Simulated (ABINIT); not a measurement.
Input of an ABINIT 10.8.3 (patched build) run:

File run.abi:

```
pp_dirpath "./"
pseudos "Pd.GGA_PBE-JTH.xml, Nb.GGA_PBE-JTH.xml"

acell 3*1.0 Angstrom
rprim
    -1.4176141950     1.9722901550     4.2204657500
     1.4176141950    -1.9722901550     4.2204657500
     1.4176141950     1.9722901550    -4.2204657500
ntypat 2
znucl 46 41
natom 3
typat 1 1 2
xcart
    -0.0371173925    -0.0045934638     2.8227867690
    -0.0127840448     0.0383294869     5.6017060169
    -0.0211451333    -0.0080074980     0.0039503559 Angstrom
chkprim 0
chksymtnons 0
tolsym 1.0e-6

ecut 22.0
pawecutdg 44.0
pawxcdev 0

kptopt 1
ngkpt 11 11 11
nshiftk 1
shiftk 0.0 0.0 0.0

ixc -116133

nband 30
occopt 3
tsmear 0.05 eV

nstep 100
tolvrs 1.0e-9

iomode 3
prtwf 0
prtden 0
prteig 0
prtebands 0
enunit 2
```

Potentials or basis: JTH PAW PBE v2.0.

Launch:

```sh
$ mpirun --bind-to none -np 4 abinit run.abi > log 2>&1
```

What does it give for the band gap on the k mesh?

None (metal or under the smearing width).

Estimate the pressure.

-6.2 GPa.

Predict the largest force.

0.413 eV/Å.

Forces on the atoms (eV/Å):
```
Pd   0.081  0.149 -0.102
Pd  -0.066 -0.354  0.202
Nb  -0.015  0.206 -0.100
```

Caveat: the PAW data sets were made with another functional, which shifts forces and pressure a little.

Run time: the PBEsol single point behind this (3 atoms in its input) took 16 min of wall time on 4 MPI ranks of Arm Neoverse V2. The host was shared with other jobs, which can slow a run.
